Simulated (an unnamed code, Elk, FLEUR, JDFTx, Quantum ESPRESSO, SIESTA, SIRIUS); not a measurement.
One calculation of InP, 7 ways

```
In P
1.0
     0.00000    2.93050    2.93050
     2.93050    0.00000    2.93050
     2.93050    2.93050    0.00000
In P
1 1
Direct
  0.00000 0.00000 0.00000
  0.75000 0.75000 0.75000
```

Alike in all runs: task equation of state; functional PBEsol; k mesh 8 × 8 × 8; occupations fermi-dirac, width 0.05 eV; no spin polarisation; no spin-orbit coupling.

```
                                                                                      program and potentials  plane-wave cutoff (eV)         notes  equilibrium volume (Å³/atom)  bulk modulus (GPa)
                                              JDFTx, PseudoDojo-SR-PBEsol-0.4.1-standard with smoothed tails                     952             -                         25.43                66.5
                                                             unnamed, all-electron LAPW, scalar-relativistic                       -             -                         25.39                66.7
SIESTA, files PseudoDojo sr-pbesol-0.4.1-standard, DZP (energy shift 0.003 Ry; two zetas on semicore shells)                       -  atomic basis                         25.52                68.4
                                                               SIRIUS, all-electron FP-LAPW, apw+lo standard                       -             -                         25.37                67.2
                                                       Quantum ESPRESSO, PseudoDojo 0.4.1 SR PBEsol standard                     952             -                         25.43                66.5
                                                                                  FLEUR, all-electron, FLAPW                       -             -                         25.39                66.8
                                                                       Elk, all-electron APW+lo, large basis                       -             -                         25.40                66.7
```

The equilibrium volume spans 25.37 (SIRIUS, all-electron FP-LAPW, apw+lo standard) to 25.52 Å³/atom (SIESTA, files PseudoDojo sr-pbesol-0.4.1-standard, DZP (energy shift 0.003 Ry; two zetas on semicore shells)), with all-electron results at 25.37 to 25.40. The bulk modulus spans 66.5 (JDFTx, PseudoDojo-SR-PBEsol-0.4.1-standard with smoothed tails) to 68.4 GPa (SIESTA, files PseudoDojo sr-pbesol-0.4.1-standard, DZP (energy shift 0.003 Ry; two zetas on semicore shells)), with all-electron results at 66.7 to 67.2. Rows in atomic bases carry the error of their basis and grid, which can be large.

Differences between rows come from potentials, basis sets and numerical settings, since the functional is the same but for its coding. Runs on potential files found faulty are left out.

Wall time of the runs with 2 atoms in the input: PBEsol equation of state in the unnamed code, 2.1 min on one thread. The times give a sense of scale. The hosts were shared with other jobs. The unnamed code was a development build. The version of Quantum ESPRESSO was 7.5.
